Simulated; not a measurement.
## What settings do to one calculation: (10−10) superlattice of 2 and 2 atomic planes of wurtzite ZnO and MgO, in-plane a of ZnO and c/a of ZnO, 8 atoms

unnamed code (PAW, plane waves), atoms fixed. The base input:

```yaml
crystal:
  lattice:
    - [0.000000, 0.000000, 5.214519]
    - [3.229924, 0.000000, 0.000000]
    - [0.000000, 5.703535, 0.000000]
  atoms:
    - { symbol: Zn, position: [0.503001, 0.502319, 0.153184] }
    - { symbol: Zn, position: [0.004114, 0.003055, 0.332438] }
    - { symbol: Mg, position: [0.489064, 0.999677, 0.645701] }
    - { symbol: Mg, position: [0.998615, 0.510538, 0.832133] }
    - { symbol: O, position: [0.373311, 0.981513, 0.338496] }
    - { symbol: O, position: [0.368973, 0.504257, 0.817296] }
    - { symbol: O, position: [0.870965, 0.482567, 0.178456] }
    - { symbol: O, position: [0.880716, 0.006301, 0.650304] }
kpoints:
  mp_grid: { grid: [3, 4, 2] }
hamiltonian:
  xc: pbesol
scf:
  occupations: { method: fermi_dirac, width: 0.01 }
output:
  forces: true
  eigenvalues: true
  stress: true
  populations: true
```

Command:

```sh
dft run in.yaml --threads 7 --pin off --max-ram 13300MiB --runs-dir r --events-out ev --progress --plain
```

It converged in 8 iterations and 1.1 s of wall time on 7 threads of a Neoverse-V2 processor, on a host shared with other runs; peak host memory 0.61 GiB; largest force component 1.75 eV/Å, pressure -0.61 GPa. The cutoff was the default, 420 eV. The base isn't a converged reference: it has few k points, and its atoms are unrelaxed. Each run below changes the keys shown and caps the iterations.

```tsv
run	changed	ending	iterations	free energy less the base (meV per atom)	rms change of forces (eV/Å)	change of pressure (GPa)	wall time (s, shared host)
1	dispersion rvv10, max_iter 70, k points the single k point (½, ½, ½)	refused	–	–	–	–	–
2	max_iter 6	not converged	–	–	–	–	–
3	xc_grid 2 (2 is the default), max_iter 4	not converged	–	–	–	–	–
4	ecutwfc 180 eV, max_iter 100	converged	11	9215.2	0.547	6.81	0.5 CPU
5	width 0.5 eV, mixing algorithm msr1, mixing beta 1.5, max_iter 70	refused	–	–	–	–	–
6	max_iter 9, initial_magnetization 2	not converged	–	–	–	–	–
7	ecutwfc 800 eV, dr2_threshold 1e-12, dispersion d3bjatm, max_iter 90	converged	16	other zero	0.003	-2.15	2.9 CPU
8	mixing beta 0.01, width 0.1 eV, max_iter 70	converged	9	0.0	0.000	0.00	1 CPU
```

«Other zero»: another functional, charge or dispersion term moves the zero of energy, so the difference says nothing of accuracy.

Q: Which changes leave the result alone, and which of the same physical model moves the forces most?

A: The forces move by under 0.002 eV/Å in run 8. Run 4 (ecutwfc 180 eV, max_iter 100) moves them most among the runs with the same functional, charge and dispersion term, by 0.547 eV/Å.

Q: Why did some runs give no result?

A: - run 1: inconsistent input (hamiltonian.dispersion, hamiltonian.xc): `dispersion: rvv10` has no transferable b for PBE exchange — Sabatini et al. (2013) fitted b=6.3 to rPW86, and the PBE refits of Peng & Perdew (2017) are task-dependent (b=6.6 S22 / b=10.0 layered). …
- run 2: did not converge after 6 iterations: dr2 = 3.12e-6 (threshold 1.00e-7), under the density mixer `msr1`, which `scf.mixing.algorithm: auto` chose by the deck's other keys (type `scf.mixing.algorithm: msr1` to keep it);
- run 3: did not converge after 4 iterations: dr2 = 2.07e-4 (threshold 1.00e-7), under the density mixer `msr1`, which `scf.mixing.algorithm: auto` chose by the deck's other keys (type `scf.mixing.algorithm: msr1` to keep it);
- run 5: invalid value for `scf.mixing.beta`: must be finite and in (0, 1]; got 1.5
- run 6: did not converge after 9 iterations: magnetization_residual = 6.59e-3 (threshold 1.00e-7), under the density mixer `msr1`, which `scf.mixing.algorithm: auto` chose by the deck's other keys (type `scf.mixing.algorithm: msr1` to keep it);
